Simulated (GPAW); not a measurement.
Crystal: MoN2.

```
Mo N
1.0
     5.36471   -1.86900    0.00000
     5.36471    1.86900    0.00000
    -1.58576    0.00000    3.87321
Mo N
2 4
Direct
  0.61685 0.61685 0.30784
  0.38315 0.38315 0.69216
  0.58500 0.58500 0.84491
  0.41501 0.41501 0.15509
  0.83340 0.83340 0.55653
  0.16659 0.16659 0.44347
```

The cell comes from a database or a generator and needn't be the stable form of this composition.

Program: GPAW 26.7.0. Alike in all runs: no spin polarisation; cell as given; smearing fermi-dirac 0.05 eV.

Problem. Order these runs on this cell by their pressure, lowest first.
A. level LDA; potentials or basis the program's PAW data sets (release 1.2.1) made for this functional, pw; k mesh 5 × 5 × 4; cutoff (eV) 600; maxiter 120; convergence default; mesh quality coarse
B. level LDA; potentials or basis the program's PAW data sets (release 1.2.1) made for this functional, pw; k mesh 5 × 5 × 5; cutoff (eV) 800; maxiter 150; band path XGY,LGZ,NGM,RG; band points 100; mesh quality not flagged
C. level PBE; potentials or basis GPAW PAW data sets (gpaw-data 1.2.1), pw; k mesh 5 × 5 × 5; cutoff (eV) 800; maxiter 150; band path XGY,LGZ,NGM,RG; band points 100; mesh quality not flagged
D. level PBE; potentials or basis GPAW PAW data sets (gpaw-data 1.2.1), pw; k mesh 5 × 5 × 4; cutoff (eV) 600; maxiter 120; convergence default; mesh quality coarse

Solution. A (-23.7 GPa), B (-16.8 GPa), D (-11.5 GPa), C (-5.0 GPa).

Caveats: some runs use coarse meshes; the cutoff is short for stress and forces, so pressures can be off by a GPa or more (some runs); so large a pressure means that the cell lies far from this level's equilibrium, or that cutoff or potentials fall short (some runs).

Not every run made on this cell is shown here.

Wall times with 6 atoms in the input: LDA single point, 1.8 min; PBE single point, 1.8 min; PBE band structure, 8.9 min; LDA band structure, 9.4 min. They ran on one thread of Arm Neoverse V1 or Arm Neoverse V2. The times give a sense of scale, and aren't a controlled comparison. The hosts were shared, so the times are rough.
